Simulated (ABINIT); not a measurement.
BaO:

```
CELL_PARAMETERS angstrom
3.81863 0.00000 0.00000
-1.90932 3.30703 0.00000
0.00000 0.00000 6.65420
ATOMIC_POSITIONS crystal
Ba 0.66667 0.33333 0.75000
Ba 0.33333 0.66667 0.25000
O 0.00000 0.00000 0.00000
O 0.00000 0.00000 0.50000
```

The cell comes from a database or a generator and needn't be the stable form of this composition.

Base run:

```yaml
Program: ABINIT 10.8.3 (patched build)
Functional: r2SCAN
Potentials_or_basis: JTH PAW PBE v2.0
Cutoff: 762 eV
k_mesh: 8 × 8 × 4
Occupations: fermi-dirac, width 0.05 eV
Spin: no spin polarisation
```

Its results: band gap on the k mesh 2.76 eV, indirect (least direct gap 2.83 eV); pressure -0.4 GPa.

The run is repeated on the same cell with these changes: functional from r2SCAN to PBEsol; cutoff from 762 eV to 626 eV; fine-grid cutoff from 1360.57 eV to 1224.51 eV. What comes out?

Band gap on the k mesh 2.31 eV, indirect (least direct gap 2.39 eV); pressure -2.5 GPa.

Caveats: this set's barium file shifts pressures by 1.5 GPa and gaps by 0.1 eV against other sets; the PAW data sets were made with another functional, which shifts forces and pressure a little; spin-orbit coupling is left out, which moves the levels of the heavy elements.

Wall time of the runs with 4 atoms in the input: PBEsol band structure, 3.1 min; r2SCAN band structure, 12 min. They ran on one thread of Arm Neoverse V1. Launch command: `abinit run.abi > log 2>&1`. Each time covers all that its run computed. The hosts were shared with other jobs, which can slow a run.
